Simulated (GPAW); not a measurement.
The system is TiO2.

```xyz
6
Lattice="4.5998 0.0000 0.0000 0.0000 4.5998 0.0000 0.0000 0.0000 2.9592" Properties=species:S:1:pos:R:3 pbc="T T T"
Ti    0.0000    0.0000    1.4796
Ti    2.2999    2.2999    0.0000
O     1.3998    1.3998    1.4796
O     0.9001    3.6997    0.0000
O     3.6997    0.9001    0.0000
O     3.2000    3.2000    1.4796
```

The cell is a database's computed one.

- Program: GPAW 26.7.0
- Task: relaxation of cell and atoms
- Functional: LDA
- Potentials or basis: the program's PAW data sets (release 1.2.1) made for this functional
- Cutoff: 800 eV
- Basis: pw
- k mesh: 4 × 4 × 6
- Occupations: fermi-dirac, width 0.05 eV
- Spin: no spin polarisation

At the start: pressure -7.9 GPa; volume 10.44 Å³/atom.

Question: How do energy, volume and symmetry change on relaxing?

Answer: Over 7 steps the energy falls by 7.6 meV/atom and the volume is 10.11 Å³/atom (-3.1 %); space group P4_2/mnm (No. 136, to 0.05 Å).

The path:
| step | energy change (eV) | largest force (eV/Å) | pressure (GPa) | volume (Å³) |
| --- | --- | --- | --- | --- |
| 1 | 0.0000 | 0.1023 | -7.85 | 62.61 |
| 2 | -0.0107 | 0.0568 | -6.92 | 62.38 |
| 3 | -0.0415 | 0.2040 | -0.49 | 60.89 |
| 4 | -0.0434 | 0.1515 | -0.44 | 60.84 |
| 5 | -0.0454 | 0.0000 | 0.01 | 60.64 |
| 6 | -0.0454 | 0.0005 | -0.02 | 60.65 |
| 7 | -0.0455 | 0.0015 | -0.07 | 60.66 |

Final structure:
```xyz
6
Lattice="4.5558 0.0000 0.0000 0.0000 4.5558 0.0000 0.0000 0.0000 2.9226" Properties=species:S:1:pos:R:3 pbc="T T T"
Ti    0.0000    0.0000    1.4613
Ti    2.2779    2.2779    0.0000
O     1.3846    1.3846    1.4613
O     0.8933    3.6625    0.0000
O     3.6625    0.8933    0.0000
O     3.1712    3.1712    1.4613
```

Caveat: the k mesh is coarse; the real-space grid changes only in steps as the cell moves.

The LDA cell relaxation behind this (6 atoms in its input) needed 5 min of wall time on one thread of Intel Xeon Platinum 8488C (Sapphire Rapids). The host was shared with other jobs, which can slow a run.
